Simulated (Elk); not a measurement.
**VRu: eigenvalues along the path**

```
CELL_PARAMETERS angstrom
2.96000 0.00000 0.00000
0.00000 2.96000 0.00000
0.00000 0.00000 3.09000
ATOMIC_POSITIONS crystal
V 0.50000 0.50000 0.50000
Ru 0.00000 0.00000 0.00000
```

Atoms are numbered in the order listed.

The geometry is COD entry 1527436, unchecked; take it as a test cell.

Runs of this kind can end on a higher state of the open shell or of the magnetic order, so this needn't be the ground state of the method.

All numbers below come from Elk 11.2.3 with local patches, DFT, PBE, all-electron APW+lo, Dirac cores, scalar-relativistic bands.

Numerical set-up: a Γ-centred 11×11×11 k mesh, Fermi–Dirac smearing of 0.0544 eV, R·Kmax = 8 on the mean sphere radius, lmax = 10, spin-polarised from start moments V1 up, ending with a cell moment of 0.39 μB; no run of a second program bears this one out, and levels, gaps and moments can depend on Elk's basis and start.

Path points, in fractions of the reciprocal vectors: Γ (0.000, 0.000, 0.000), X (0.000, 0.500, 0.000), M (0.500, 0.500, 0.000), Z (0.000, 0.000, 0.500), R (0.000, 0.500, 0.500), A (0.500, 0.500, 0.500). Levels in eV from the Fermi level, spin up; bands 9 to 22, counted from the lowest band of the run. The gap is zero.

```
# k(1/Å) point b9 b10 b11 b12 b13 b14 b15 b16 b17 b18 b19 b20 b21 b22
0.000 Γ -7.99 -5.69 -5.59 -2.22 -2.22 -1.82 0.36 0.77 2.05 2.14 2.14 8.41 9.81 9.81
0.265 - -7.66 -5.51 -5.36 -2.28 -2.09 -1.88 0.29 0.69 1.55 1.58 1.96 8.53 9.37 10.68
0.531 - -6.74 -5.02 -4.72 -2.39 -2.01 -1.73 -0.37 0.48 0.64 0.95 1.47 6.07 11.57 12.78
0.796 - -5.58 -4.34 -4.04 -2.46 -2.09 -1.30 -1.23 -0.39 -0.14 0.84 1.42 3.79 14.20 15.38
1.061 X -4.96 -3.89 -3.78 -2.47 -2.11 -1.85 -0.90 -0.72 -0.45 0.46 1.98 2.48 15.58 16.27
1.327 - -4.85 -4.16 -3.75 -2.80 -2.34 -2.08 -0.86 -0.27 0.50 0.87 2.06 2.52 14.74 14.78
1.592 - -5.02 -4.98 -3.41 -3.13 -2.76 -1.54 0.10 0.18 1.61 1.68 2.16 2.54 12.05 12.77
1.857 - -5.61 -5.30 -3.88 -3.81 -1.07 -0.18 0.43 0.85 1.90 2.25 2.36 2.36 10.05 11.19
2.123 M -5.84 -5.42 -4.05 -4.05 0.44 0.56 1.04 1.04 1.07 1.51 2.62 2.62 9.29 10.61
2.373 - -5.65 -5.31 -3.94 -3.79 -0.94 -0.06 0.55 0.93 1.03 2.20 2.58 2.94 9.66 11.31
2.623 - -5.45 -4.96 -3.65 -3.07 -2.50 -1.54 -0.03 0.68 0.84 1.22 2.49 4.87 9.74 13.47
2.873 - -5.89 -4.72 -3.80 -3.21 -2.34 -2.03 -0.11 0.19 0.45 0.63 2.37 6.72 9.67 13.26
3.123 - -6.87 -5.08 -4.78 -2.74 -2.14 -1.59 0.21 0.42 0.47 0.63 2.25 8.30 9.64 11.10
3.374 - -7.69 -5.52 -5.39 -2.36 -2.02 -1.89 0.38 0.63 1.45 1.61 2.17 9.25 9.41 9.73
3.624 Γ -7.99 -5.69 -5.59 -2.22 -2.22 -1.82 0.36 0.77 2.05 2.14 2.14 8.41 9.81 9.81
3.878 - -7.68 -5.48 -5.44 -2.22 -2.22 -1.71 0.09 0.83 1.68 1.68 1.90 7.27 10.62 10.62
4.132 - -6.83 -5.02 -4.92 -2.20 -2.20 -1.40 -0.62 0.76 0.76 0.96 1.48 5.02 12.57 12.57
4.386 - -5.74 -4.41 -4.31 -2.12 -2.12 -1.50 -0.97 -0.05 -0.05 0.94 1.08 2.93 15.04 15.04
4.640 Z -5.16 -4.05 -4.03 -2.05 -2.05 -1.99 -0.69 -0.39 -0.39 0.62 1.18 1.95 16.10 17.01
4.853 - -5.06 -4.20 -3.94 -2.45 -2.28 -1.52 -1.23 -0.37 0.44 0.87 1.31 2.00 15.07 15.12
5.065 - -5.02 -4.71 -3.42 -2.74 -2.37 -2.12 -0.46 -0.32 1.30 1.42 1.58 2.12 12.77 13.27
5.277 - -5.26 -5.18 -3.18 -3.04 -2.30 -1.26 -0.22 0.13 1.74 1.97 1.99 2.15 10.79 11.64
5.489 - -5.65 -5.34 -3.48 -3.47 -0.90 -0.16 -0.10 0.48 1.47 1.87 2.40 2.41 9.38 10.53
5.702 R -5.79 -5.40 -3.61 -3.58 -0.17 0.42 0.59 0.64 0.72 1.40 2.55 2.56 8.87 10.14
5.967 - -5.56 -5.03 -3.72 -3.67 -0.25 -0.17 -0.12 0.44 0.70 1.41 3.72 3.74 8.80 10.04
6.232 - -5.00 -4.02 -3.97 -3.88 -1.37 -1.25 0.00 0.49 0.97 1.42 5.68 5.72 8.70 9.82
6.498 - -4.39 -4.21 -4.06 -2.80 -2.13 -1.95 0.11 0.51 1.28 1.47 7.81 7.83 8.85 9.83
6.763 A -4.30 -4.13 -4.13 -2.40 -2.19 -2.19 0.15 0.50 1.37 1.55 9.36 9.36 9.55 10.40
7.013 - -4.30 -4.21 -4.10 -2.40 -2.37 -2.20 0.12 0.51 1.32 1.44 7.68 7.88 9.77 10.51
7.263 - -4.57 -3.99 -3.96 -2.87 -2.85 -1.90 0.13 0.46 1.10 1.22 5.85 5.97 10.90 11.27
7.514 - -4.66 -3.87 -3.77 -3.36 -3.21 -1.80 0.26 0.26 0.52 1.20 4.22 4.27 12.04 12.44
7.764 - -4.50 -4.48 -3.74 -3.37 -2.61 -1.92 -0.25 -0.03 0.45 1.21 2.71 2.84 13.30 13.74
8.014 - -4.98 -4.20 -3.96 -2.78 -2.03 -1.68 -1.15 -0.28 0.39 0.93 1.49 2.07 15.13 15.17
8.264 Z -5.16 -4.05 -4.03 -2.05 -2.05 -1.99 -0.69 -0.39 -0.39 0.62 1.18 1.95 16.10 17.01
8.509 - -5.37 -4.26 -4.11 -2.37 -2.26 -1.27 -1.27 -0.27 0.13 1.04 1.14 2.56 14.43 15.99
8.754 - -5.79 -4.62 -4.04 -2.68 -2.48 -1.59 -0.49 -0.16 0.30 0.93 1.92 4.33 11.43 14.80
8.999 - -5.97 -4.76 -3.93 -2.87 -2.53 -1.70 -0.23 0.06 0.31 0.72 2.31 6.14 9.26 14.36
9.244 - -5.72 -4.58 -3.93 -2.69 -2.51 -1.68 -0.46 -0.27 0.22 1.10 1.86 4.98 10.80 15.00
9.489 - -5.22 -4.15 -3.92 -2.49 -2.29 -1.42 -1.28 -0.53 0.00 0.94 1.59 3.28 13.74 15.55
9.734 X -4.96 -3.89 -3.78 -2.47 -2.11 -1.85 -0.90 -0.72 -0.45 0.46 1.98 2.48 15.58 16.27
```

Cost: the Elk run behind this (2 atoms in its input) took 6.8 min (wall time) on one thread (processor not recorded).
